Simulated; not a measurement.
SrHg under strain

Method: DFT PBE, scalar-relativistic, plane waves, PAW. Run with 420 eV cutoff, 10×10×10 k-mesh, Gaussian smearing of 0.10 eV, no spin polarisation.

The relaxed crystal:

```
Sr Hg
1.0
     4.01614    0.00000    0.00000
     0.00000    4.01614    0.00000
     0.00000    0.00000    4.01614
Sr Hg
1 1
Direct
  0.50000 0.50000 0.50000
  0.00000 0.00000 0.00000
```

Deformation: shear that moves c along a by the strain times its height over the a-b plane, the cell held and the atoms relaxed, all within the symmetry that the strain leaves. Energies are extrapolated to zero smearing.

Spin–orbit coupling is left out, which can shift energies with elements as heavy as these.

```
strain (%)  ΔE (meV/atom) a (Å) b (Å) c (Å)
      +0.0            0.0  4.016  4.016  4.016
      +1.5            0.4  4.016  4.016  4.017
      +3.0            1.5  4.016  4.016  4.018
      +4.5            3.5  4.016  4.016  4.020
      +6.0            6.3  4.016  4.016  4.023
      +9.0           14.6  4.016  4.016  4.032
```

Q: What stiffness (1/V) d²E/dε² at zero strain does a cubic fit over all points give?

A: A cubic fit gives (1/V) d²E/dε² = 16 GPa at zero strain (the shear constant for this plane and direction).

Timing: 6 of the runs behind this (PBE single point; inputs of 2 atoms) took 3 to 16 s of wall time each (median 15 s), on one thread (processor not recorded). The program was a development build.
